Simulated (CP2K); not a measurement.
# InGaP2 (R3m) in CP2K: reference runs

Reference runs on InGaP2: the cell as given and a disturbed copy, then over a range of volumes.

Program: CP2K 2026.2. These are calculated values, not measurements. Logs are shortened: lines on timing, memory, paths and dates and some standing lists are left out, and cuts for length are marked.

### Step 1. Starting point

Symmetry: R3m, No. 160, trigonal system. The conventional cell has a = 4.055 Å, b = 4.055 Å, c = 19.903 Å, α = 90.00°, β = 90.00°, γ = 120.00°. Around In (site symmetry 3m) lie 4 P at 2.52 to 2.58 Å. Ga (site symmetry 3m) is surrounded by 4 P at 2.38 to 2.45 Å. P (site symmetry 3m) has 3 Ga at 2.45 Å and 1 In at 2.58 Å as nearest neighbours. Around P (site symmetry 3m) lie 1 Ga at 2.38 Å and 3 In at 2.52 Å.

The cell comes from a database or a generator and needn't be the stable form of this composition.

### Step 2. Single point, PBE

ingap2_scf.inp reads:

```
&GLOBAL
  PROJECT ingap2_scf
  RUN_TYPE ENERGY_FORCE
  PRINT_LEVEL LOW
&END GLOBAL
&FORCE_EVAL
  METHOD QS
  STRESS_TENSOR ANALYTICAL
  &DFT
    BASIS_SET_FILE_NAME BASIS_MOLOPT_UZH
    POTENTIAL_FILE_NAME POTENTIAL_UZH
    &MGRID
      CUTOFF 450
      REL_CUTOFF 60
      NGRIDS 4
    &END MGRID
    &QS
      METHOD GPW
      EPS_DEFAULT 1.0E-10
    &END QS
    &KPOINTS
      SCHEME MONKHORST-PACK 8 8 8
      GAMMA_CENTERED T
      SYMMETRY T
      SYMMETRY_BACKEND SPGLIB
    &END KPOINTS
    &SCF
      SCF_GUESS ATOMIC
      EPS_SCF 1.0E-6
      MAX_SCF 100
      ADDED_MOS 14
      CHOLESKY OFF
      EPS_EIGVAL 1.0E-7
      &DIAGONALIZATION ON
        ALGORITHM STANDARD
      &END DIAGONALIZATION
      &MIXING ON
        METHOD BROYDEN_MIXING
        ALPHA 0.4
        BETA 1.5
        NBUFFER 8
      &END MIXING
      &SMEAR ON
        METHOD FERMI_DIRAC
        ELECTRONIC_TEMPERATURE [K] 580.226
      &END SMEAR
    &END SCF
    &XC
      &XC_FUNCTIONAL PBE
      &END XC_FUNCTIONAL
    &END XC
    &PRINT
      &KPOINTS ON
      &END KPOINTS
      &MULLIKEN ON
      &END MULLIKEN
      &MO ON
        ENERGIES T
        OCCUPATION_NUMBERS T
        &EACH
          QS_SCF 0
        &END EACH
        ADD_LAST NUMERIC
      &END MO
      &LOWDIN ON
      &END LOWDIN
      &HIRSHFELD ON
        SHAPE_FUNCTION DENSITY
      &END HIRSHFELD
    &END PRINT
  &END DFT
  &SUBSYS
    &CELL
      A 4.0547435302 0.0000000000 0.0000000000
      B -2.0273717651 3.5115109030 0.0000000000
      C -2.0273717651 -1.1705036343 6.6343427726
      PERIODIC XYZ
    &END CELL
    &COORD
      SCALED
      In  0.9995060000 0.4997530000 0.4992590000
      Ga  0.9995620000 0.9997810000 0.9993430000
      P   0.7400840000 0.3700420000 0.1101260000
      P   0.7608500000 0.8804250000 0.6412750000
    &END COORD
    &KIND In
      BASIS_SET TZVP-MOLOPT-PBE-GTH-q13
      POTENTIAL GTH-PBE-q13
    &END KIND
    &KIND Ga
      BASIS_SET TZVP-MOLOPT-PBE-GTH-q13
      POTENTIAL GTH-PBE-q13
    &END KIND
    &KIND P
      BASIS_SET TZVP-MOLOPT-PBE-GTH-q5
      POTENTIAL GTH-PBE-q5
    &END KIND
    &PRINT
      &ATOMIC_COORDINATES ON
      &END ATOMIC_COORDINATES
      &CELL ON
      &END CELL
      &SYMMETRY ON
      &END SYMMETRY
    &END PRINT
  &END SUBSYS
  &PRINT
    &FORCES ON
    &END FORCES
    &STRESS_TENSOR ON
    &END STRESS_TENSOR
  &END PRINT
&END FORCE_EVAL
```

Potentials or basis: POTENTIAL_UZH In GTH-PBE-q13, Ga GTH-PBE-q13, P GTH-PBE-q5; TZVP-MOLOPT-PBE-GTH basis.

Launch:

```bash
OMP_NUM_THREADS=1 mpirun -n 3 cp2k.psmp -i ingap2_scf.inp -o ingap2_scf.out
```

ingap2_scf.out:

```text

 CP2K| version string:                                       CP2K version 2026.2
 CP2K| Input file name                                            ingap2_scf.inp

 GLOBAL| Force Environment number                                              1
 GLOBAL| Basis set file name                                    BASIS_MOLOPT_UZH
 GLOBAL| Potential file name                                       POTENTIAL_UZH
 GLOBAL| MM Potential file name                                     MM_POTENTIAL
 GLOBAL| Coordinate file name                                      __STD_INPUT__
 GLOBAL| Method name                                                        CP2K
 GLOBAL| Project name                                                 ingap2_scf
 GLOBAL| Run type                                                   ENERGY_FORCE
 GLOBAL| FFT library                                                       FFTW3
 GLOBAL| Diagonalization library                                       ScaLAPACK
 GLOBAL| Cholesky decomposition library                                ScaLAPACK
 GLOBAL| DGEMM library                                                      BLAS
 GLOBAL| Direct generalized diagonalization requested                          F
 GLOBAL| Matrix multiplication library                                 ScaLAPACK
 GLOBAL| Global print level                                                  LOW
 GLOBAL| Total number of message passing processes                             3
 GLOBAL| Number of threads for this process                                    1
 GLOBAL| CPU model name                                 Intel(R) Xeon(R) 6975P-C

 CELL| Volume [angstrom^3]:                                            94.461604
 CELL| Vector a [angstrom]:       4.055     0.000     0.000   |a| =     4.054744
 CELL| Vector b [angstrom]:      -2.027     3.512     0.000   |b| =     4.054744
 CELL| Vector c [angstrom]:      -2.027    -1.171     6.634   |c| =     7.035255
 CELL| Angle (b,c), alpha [degree]:                                    90.000000
 CELL| Angle (a,c), beta  [degree]:                                   106.748617
 CELL| Angle (a,b), gamma [degree]:                                   120.000000
 CELL| Numerically orthorhombic:                                              NO
 CELL| Periodicity                                                           XYZ

 CELL_REF| Volume [angstrom^3]:                                        94.461604
 CELL_REF| Vector a [angstrom     4.055     0.000     0.000   |a| =     4.054744
 CELL_REF| Vector b [angstrom    -2.027     3.512     0.000   |b| =     4.054744
 CELL_REF| Vector c [angstrom    -2.027    -1.171     6.634   |c| =     7.035255
 CELL_REF| Angle (b,c), alpha [degree]:                                90.000000
 CELL_REF| Angle (a,c), beta  [degree]:                               106.748617
 CELL_REF| Angle (a,b), gamma [degree]:                               120.000000
 CELL_REF| Numerically orthorhombic:                                          NO
 CELL_REF| Periodicity                                                       XYZ
[... 9 lines left out ...]
 TOTAL NUMBERS AND MAXIMUM NUMBERS

  Total number of            - Atomic kinds:                                   3
                             - Atoms:                                          4
                             - Shell sets:                                     4
                             - Shells:                                        34
                             - Primitive Cartesian functions:                 20
                             - Cartesian basis functions:                    116
                             - Spherical basis functions:                    102

  Maximum angular momentum of- Orbital basis functions:                        3
                             - Local part of the GTH pseudopotential:          0
                             - Non-local part of the GTH pseudopotential:      4

 MODULE QUICKSTEP: ATOMIC COORDINATES IN ANGSTROM

   Atom Kind Element         X             Y             Z       Z(eff)     Mass
      1    1 In   49      2.027372      1.170504      3.312255  13.0000 114.8180
      2    2 Ga   31      0.000000      2.341007      6.629984  13.0000  69.7230
      3    3 P    15      2.027372      1.170504      0.730614   5.0000  30.9738
      4    3 P    15      0.000000      2.341007      4.254438   5.0000  30.9738

 Crystal Symmetry Information
       International Symbol:                                                 R3m
       Point Group Symbol:                                                    3m
       Schoenflies Symbol:                                                 C3v^5
       Number of Symmetry Operations:                                          6

 SCF PARAMETERS         Density guess:                                    ATOMIC
                        --------------------------------------------------------
                        max_scf:                                             100
                        max_scf_history:                                       0
                        max_diis:                                              4
[... 5 lines left out ...]
                        --------------------------------------------------------
                        level_shift [a.u.]:                             0.000000
                        added MOs                                        14    0
                        --------------------------------------------------------
[... 66 lines left out ...]
 Extrapolation method: initial_guess

 Number of electrons:                                                         36
 Number of occupied orbitals:                                                 18
 Number of molecular orbitals:                                                32

 Number of orbital functions:                                                102
 Number of independent orbital functions:                                    102

 SCF WAVEFUNCTION OPTIMIZATION

  Step     Update method      Time    Convergence         Total energy    Change
  ------------------------------------------------------------------------------
     1 NoMix/Diag. 0.40E+00    2.4     1.13438199      -144.2997295858 -1.44E+02
     2 Broy./Diag. 0.40E+00    2.3     0.04483375      -144.0441683464  2.56E-01
     3 Broy./Diag. 0.40E+00    2.3     0.10200311      -144.0335134747  1.07E-02
     4 Broy./Diag. 0.40E+00    2.3     0.01015962      -144.1082110197 -7.47E-02
     5 Broy./Diag. 0.40E+00    2.4     0.00679946      -144.1159515658 -7.74E-03
     6 Broy./Diag. 0.40E+00    2.4     0.00322469      -144.1171283791 -1.18E-03
     7 Broy./Diag. 0.40E+00    2.3     0.00153308      -144.1242328274 -7.10E-03
     8 Broy./Diag. 0.40E+00    2.3     0.00157566      -144.1352874573 -1.11E-02
     9 Broy./Diag. 0.40E+00    2.3     0.00044010      -144.1419493824 -6.66E-03
    10 Broy./Diag. 0.40E+00    2.3     0.00015031      -144.1421181960 -1.69E-04
    11 Broy./Diag. 0.40E+00    2.3     0.00039749      -144.1404709701  1.65E-03
    12 Broy./Diag. 0.40E+00    2.3     0.00004929      -144.1397982363  6.73E-04
    13 Broy./Diag. 0.40E+00    2.3     0.00003485      -144.1397516607  4.66E-05
    14 Broy./Diag. 0.40E+00    2.3     0.00002189      -144.1397924031 -4.07E-05
    15 Broy./Diag. 0.40E+00    2.3     0.00001166      -144.1398047117 -1.23E-05
    16 Broy./Diag. 0.40E+00    2.3     0.00000819      -144.1398121409 -7.43E-06
    17 Broy./Diag. 0.40E+00    2.3     0.00000387      -144.1398305835 -1.84E-05
    18 Broy./Diag. 0.40E+00    2.3     0.00000208      -144.1398483319 -1.77E-05
    19 Broy./Diag. 0.40E+00    2.3     0.00000163      -144.1398447084  3.62E-06
    20 Broy./Diag. 0.40E+00    2.3     0.00000058      -144.1398377293  6.98E-06

  *** SCF run converged in    20 steps ***

  Electronic density on regular grids:        -35.9999999618        0.0000000382
  Core density on regular grids:               35.9999999963       -0.0000000037
  Total charge density on r-space grids:        0.0000000345
  Total charge density g-space grids:           0.0000000345

  Overlap energy of the core charge distribution:               0.00000000025852
  Self energy of the core charge distribution:               -220.04819937366963
  Core Hamiltonian energy:                                     64.40586980966019
  Hartree energy:                                              32.50957425528733
  Exchange-correlation energy:                                -21.00708138274038
  Electronic entropic energy:                                  -0.00000103806964
  Fermi energy:                                                 0.17366661377971

  Total energy:                                              -144.13983772926218
  Total energy (extrapolated to T->0):                       -144.13983721022737

 MO| EIGENVALUES AND OCCUPATION NUMBERS FOR K POINT 1
 MO|
 MO|  Index      Eigenvalue [a.u.]        Eigenvalue [eV]             Occupation
 MO|      1              -0.378762             -10.306648               2.000000
 MO|      2              -0.378031             -10.286734               2.000000
 MO|      3              -0.376171             -10.236144               2.000000
 MO|      4              -0.374853             -10.200272               2.000000
 MO|      5              -0.374616             -10.193810               2.000000
 MO|      6              -0.365864              -9.955656               2.000000
[... 525 lines left out ...]
 MO|     31               0.620086              16.873395               0.000000
 MO|     32               0.643507              17.510705               0.000000
 MO| Sum:                                                              36.000000
 MO| E(Fermi):            0.173667 a.u.          4.725709 eV

 [... the levels of further k-points ...]

 !-----------------------------------------------------------------------------!
                     Mulliken Population Analysis

 #  Atom  Element  Kind  Atomic population                           Net charge
       1     In       1         12.455441                              0.544559
       2     Ga       2         12.625879                              0.374121
       3     P        3          5.418110                             -0.418110
       4     P        3          5.500570                             -0.500570
 # Total charge                             36.000000                  0.000000

 !-----------------------------------------------------------------------------!

 !-----------------------------------------------------------------------------!
                           Hirshfeld Charges

  #Atom  Element  Kind  Ref Charge     Population                    Net charge
      1       In     1      13.000         12.788                         0.212
      2       Ga     2      13.000         12.816                         0.184
      3       P      3       5.000          5.171                        -0.171
      4       P      3       5.000          5.226                        -0.226

  Total Charge                                                           -0.000
 !-----------------------------------------------------------------------------!

 LOWDIN POPULATION ANALYSIS

 #  Atom  Element  Kind  Atomic population                           Net charge
       1     In       1         13.542965                             -0.542965
       2     Ga       2         13.748686                             -0.748686
       3     P        3          4.303925                              0.696075
       4     P        3          4.404424                              0.595576
 # Total charge                             36.000000                  0.000000

 ENERGY| Total FORCE_EVAL ( QS ) energy [hartree]           -144.139836995488025

 FORCES| Atomic forces [hartree/bohr]
 FORCES|   Atom     x               y               z               |f|
 FORCES|      1 -2.46191665E-07 -3.79522279E-07 -1.40311401E-03   1.40311409E-03
 FORCES|      2 -6.68128528E-04 -3.70201487E-04 -1.02813396E-03   1.28082173E-03
 FORCES|      3 -3.34731684E-05  2.74370287E-05  8.27190963E-04   8.28322481E-04
 FORCES|      4 -3.55423598E-05 -2.03262479E-05  3.56156613E-04   3.58502369E-04
 FORCES| Sum    -7.37390248E-04 -3.63470229E-04 -1.24790040E-03
 FORCES| Total atomic force                                       1.49435953E-03

 STRESS| Analytical stress tensor [bar]
 STRESS|                        x                   y                   z
 STRESS|      x        5.93994286668E+03  -2.54482842770E+02  -5.10993524394E+02
 STRESS|      y       -2.54482842770E+02   5.54877938456E+03  -2.76634070059E+02
 STRESS|      z       -5.10993524394E+02  -2.76634070059E+02   6.95246064073E+03
 STRESS| 1/3 Trace                                             6.14706096399E+03
 STRESS| Determinant                                           2.26723530387E+11

 STRESS| Eigenvectors and eigenvalues of the analytical stress tensor [bar]
 STRESS|                        1                   2                   3
 STRESS| Eigenvalues   5.27679529048E+03   5.98291569501E+03   7.18147190647E+03
 STRESS|      x           0.531006873417      0.766658997918     -0.360923373162
 STRESS|      y           0.795032267729     -0.598127694036     -0.100831319030
 STRESS|      z           0.293181502919      0.233403604380      0.927128558404
```

It took 53 s on 3 MPI ranks of Intel Xeon 6975P-C (Granite Rapids), shared host.

What came out:

```yaml
Free_energy: -3922.2444 eV
Pressure: 0.6 GPa
Band_gap_on_the_k_mesh: 0.52 eV, direct
Mulliken_charges: In +0.54; Ga +0.37; P -0.42, -0.50 e
Hirshfeld_charges: In +0.21; Ga +0.18; P -0.17, -0.23 e
```

Levels at points of the mesh, in eV from the valence-band top:
```
           k point  band 14  band 15  band 16  band 17  band 18  band 19  band 20  band 21  band 22  band 23
(0.00, 0.00, 0.00)    -1.17    -1.17    -0.18     0.00     0.00     0.52     1.60     3.84     3.84     3.92
(0.00, 0.00, 0.50)    -3.54    -0.96    -0.96    -0.38    -0.38     1.12     2.32     4.33     4.33     4.82
(0.00, 0.50, 0.00)    -5.34    -3.00    -2.86    -2.12    -1.60     2.02     2.89     4.36     4.61     5.88
(0.00, 0.50, 0.50)    -5.82    -2.50    -2.48    -1.09    -1.00     1.25     1.75     2.04     4.71     4.79
```

Caveat: Mulliken charges move with the basis; spin-orbit coupling is left out, which moves the levels of the heavy elements; the basis of atomic orbitals isn't converged, which shifts pressures, moduli and gaps. A k mesh can miss the band edges.

### Step 3. Single point, PBE, 23.62 Å³/atom

ingap2_eos.inp reads:

```
&GLOBAL
  PROJECT ingap2_eos
  RUN_TYPE ENERGY_FORCE
  PRINT_LEVEL LOW
&END GLOBAL
&FORCE_EVAL
  METHOD QS
  STRESS_TENSOR ANALYTICAL
  &DFT
    BASIS_SET_FILE_NAME BASIS_MOLOPT_UZH
    POTENTIAL_FILE_NAME POTENTIAL_UZH
    &MGRID
      CUTOFF 450
      REL_CUTOFF 60
      NGRIDS 4
    &END MGRID
    &QS
      METHOD GPW
      EPS_DEFAULT 1.0E-10
    &END QS
    &KPOINTS
      SCHEME MONKHORST-PACK 8 8 8
      GAMMA_CENTERED T
      SYMMETRY T
      SYMMETRY_BACKEND SPGLIB
    &END KPOINTS
    &SCF
      SCF_GUESS ATOMIC
      EPS_SCF 1.0E-6
      MAX_SCF 100
      ADDED_MOS 14
      CHOLESKY OFF
      EPS_EIGVAL 1.0E-7
      &DIAGONALIZATION ON
        ALGORITHM STANDARD
      &END DIAGONALIZATION
      &MIXING ON
        METHOD BROYDEN_MIXING
        ALPHA 0.4
        BETA 1.5
        NBUFFER 8
      &END MIXING
      &SMEAR ON
        METHOD FERMI_DIRAC
        ELECTRONIC_TEMPERATURE 580.23
      &END SMEAR
    &END SCF
    &XC
      &XC_FUNCTIONAL PBE
      &END XC_FUNCTIONAL
    &END XC
    &PRINT
      &KPOINTS ON
      &END KPOINTS
      &MULLIKEN ON
      &END MULLIKEN
      &MO ON
        ENERGIES T
        OCCUPATION_NUMBERS T
        &EACH
          QS_SCF 0
        &END EACH
        ADD_LAST NUMERIC
      &END MO
    &END PRINT
  &END DFT
  &SUBSYS
    &CELL
      ABC 4.0547435302 4.0547435302 7.0352554365
      ALPHA_BETA_GAMMA 89.9999999998 106.7486171257 119.9999999999
      PERIODIC XYZ
    &END CELL
    &COORD
      SCALED
      In  0.9995060000 0.4997530000 0.4992590000
      Ga  0.9995620000 0.9997810000 0.9993430000
      P   0.7400840000 0.3700420000 0.1101260000
      P   0.7608500000 0.8804250000 0.6412750000
    &END COORD
    &KIND In
      BASIS_SET TZVP-MOLOPT-PBE-GTH-q13
      POTENTIAL GTH-PBE-q13
    &END KIND
    &KIND Ga
      BASIS_SET TZVP-MOLOPT-PBE-GTH-q13
      POTENTIAL GTH-PBE-q13
    &END KIND
    &KIND P
      BASIS_SET TZVP-MOLOPT-PBE-GTH-q5
      POTENTIAL GTH-PBE-q5
    &END KIND
    &PRINT
      &ATOMIC_COORDINATES ON
      &END ATOMIC_COORDINATES
      &CELL ON
      &END CELL
      &SYMMETRY ON
      &END SYMMETRY
    &END PRINT
  &END SUBSYS
  &PRINT
    &FORCES ON
    &END FORCES
    &STRESS_TENSOR ON
    &END STRESS_TENSOR
  &END PRINT
&END FORCE_EVAL
```

Potentials or basis: POTENTIAL_UZH In GTH-PBE-q13, Ga GTH-PBE-q13, P GTH-PBE-q5; TZVP-MOLOPT-PBE-GTH basis.

Launch:

```bash
OMP_NUM_THREADS=1 mpirun -n 3 cp2k.psmp -i ingap2_eos.inp -o ingap2_eos.out
```

It took 53 s on 3 MPI ranks of Intel Xeon 6975P-C (Granite Rapids), shared host.

It converged, with:

| Quantity | Value |
| --- | --- |
| Free energy | -3922.2444 eV |
| Pressure | 0.6 GPa |
| Band gap on the k mesh | 0.52 eV, direct |
| Mulliken charges | In +0.54; Ga +0.37; P -0.42, -0.50 e |

Caveat: Mulliken charges move with the basis; spin-orbit coupling is left out, which moves the levels of the heavy elements; the basis of atomic orbitals isn't converged, which shifts pressures, moduli and gaps.

(Continued in part 2 of 2.)
